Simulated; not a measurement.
## InClO: ab initio molecular dynamics

The calculation used DFT PBEsol, scalar-relativistic, plane waves, PAW. Cutoff 420 eV, shifted (0.5, 0.0, 0.0 steps) 2×1×1 k-points, Fermi–Dirac smearing of 0.02 eV. The mesh is coarse. No spin polarisation.

18 atoms, starting at 1.00 times the perfect crystal's volume (space group Pmmn, the cell as given, not relaxed at this level); Nosé–Hoover thermostat at 200 K, fixed cell; 77 steps of 2 fs. The run is short and not equilibrated.

First frame:

```yaml
crystal:
  lattice:
    - [-3.54801, -4.10001, 0.00000]
    - [7.09602, -4.10001, 0.00000]
    - [0.00000, 0.00000, 8.40577]
  atoms:
    - { symbol: In, position: [0.66667, 0.33333, 0.11849] }
    - { symbol: In, position: [0.00000, 0.00000, 0.11849] }
    - { symbol: In, position: [0.33333, 0.66667, 0.11849] }
    - { symbol: In, position: [0.16667, 0.33333, 0.88151] }
    - { symbol: In, position: [0.50000, 0.00000, 0.88151] }
    - { symbol: In, position: [0.83333, 0.66667, 0.88151] }
    - { symbol: Cl, position: [0.33333, 0.16667, 0.66711] }
    - { symbol: Cl, position: [0.66667, 0.83333, 0.66711] }
    - { symbol: Cl, position: [0.00000, 0.50000, 0.66711] }
    - { symbol: Cl, position: [0.50000, 0.50000, 0.33289] }
    - { symbol: Cl, position: [0.83333, 0.16667, 0.33289] }
    - { symbol: Cl, position: [0.16667, 0.83333, 0.33289] }
    - { symbol: O, position: [0.50000, 0.50000, 0.95547] }
    - { symbol: O, position: [0.83333, 0.16667, 0.95547] }
    - { symbol: O, position: [0.16667, 0.83333, 0.95547] }
    - { symbol: O, position: [0.33333, 0.16667, 0.04453] }
    - { symbol: O, position: [0.66667, 0.83333, 0.04453] }
    - { symbol: O, position: [0.00000, 0.50000, 0.04453] }
```

* Mean temperature over the second half: 118 K
* Mean pressure over the second half (kinetic part included): -0.3 GPa
* Mean potential energy above the perfect crystal (as given, at volume ratio 1; its own run had another smearing, without effect beside its gap): 16 meV/atom
* Drift of the conserved energy over the run: 0.078 meV/atom
* Mean-square drift of Cl from first to last step (mean shift of all atoms removed): 0.03 Å²
* Mean-square drift of In from first to last step (mean shift of all atoms removed): 0.00 Å²
* Mean-square drift of O from first to last step (mean shift of all atoms removed): 0.01 Å²

Pair distribution functions g(r), second half of the run, up to half the cell's height:

| r (Å) | Cl-In | In-O |
| --- | --- | --- |
| 1.95 | 0.0 | 0.0 |
| 2.05 | 0.0 | 2.3 |
| 2.15 | 0.0 | 20.3 |
| 2.25 | 0.0 | 16.5 |
| 2.35 | 0.0 | 1.4 |
| 2.45 | 3.3 | 0.0 |
| 2.55 | 11.3 | 0.0 |

Along the run (potential energy from its first value; pressure with the kinetic part):

```csv
t (fs),T (K),ΔE_pot (meV/atom),P (GPa)
0.0,200,0.0,-0.4
6.0,179,2.6,-0.3
12.0,138,7.6,-0.2
18.0,113,10.8,0.0
24.0,108,11.4,0.1
30.0,103,12.2,0.2
36.0,90,14.0,0.3
42.0,84,14.8,0.3
48.0,95,13.7,0.2
54.0,103,13.0,0.1
60.0,92,14.8,0.0
66.0,72,17.6,-0.1
72.0,71,18.1,-0.2
78.0,92,15.8,-0.4
84.0,111,14.0,-0.5
90.0,105,15.4,-0.5
96.0,88,18.0,-0.5
102.0,92,18.0,-0.5
108.0,118,15.2,-0.5
114.0,138,13.4,-0.5
120.0,136,14.2,-0.3
126.0,131,15.4,-0.2
132.0,136,15.1,-0.1
138.0,141,15.0,0.0
144.0,130,16.8,0.1
150.0,109,19.7,0.1
```

Wall-clock times with 18 atoms in the input: PBEsol single point, 1.7 s; PBEsol dynamics run, 85 s. They ran on 4 threads (processor not recorded). Launch command: `dft run input.yaml --threads 4 --pin off --max-ram 5120MiB --backend cpu --events-out ev --progress --plain --runs-dir out`. The times give a sense of scale, and aren't a controlled comparison. The program was a development build.
